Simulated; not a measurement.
TlI: the effect of functional

TlI:

```
Tl I
1.0
     4.14126    0.00000    0.00000
     0.00000    4.14126    0.00000
     0.00000    0.00000    4.14126
Tl I
1 1
Direct
  0.00000 0.00000 0.00000
  0.50000 0.50000 0.50000
```

The cell isn't the ideal one: volume scaled by 0.96.

Alike in all runs:

- Program: an electronic-structure code
- Task: single point
- Potentials or basis: all-electron LAPW, scalar-relativistic
- Basis error allowed: 0.001 eV/atom
- k mesh: 6 × 6 × 6
- Occupations: fermi-dirac, width 0.05 eV
- Spin: no spin polarisation

```csv
functional,cutoff,gap on the mesh (eV),pressure (GPa)
LDA,133 eV (chosen from the basis error),?,?
PBEsol,133 eV (chosen from the basis error),1.37,-0.1
r2SCAN,132 eV (chosen from the basis error),1.81,1.8
```

**Question.** What does the run with functional LDA give?

**Answer.** gap on the mesh 1.32 eV; pressure -1.4 GPa.

Caveats: spin-orbit coupling is left out, which as a rule narrows the gap of such compounds by several tenths of an eV.

A k mesh can miss the band edges.

Runs at the PBE level aren't shown here.

Wall-clock times with 2 atoms in the input: PBEsol single point, 4 s; LDA single point, 4.1 s; r2SCAN single point, 6.3 s. They ran on one thread of Intel Xeon Platinum 8488C (Sapphire Rapids). Each time covers all that its run computed. The hosts were shared with other jobs. The program was a development build.
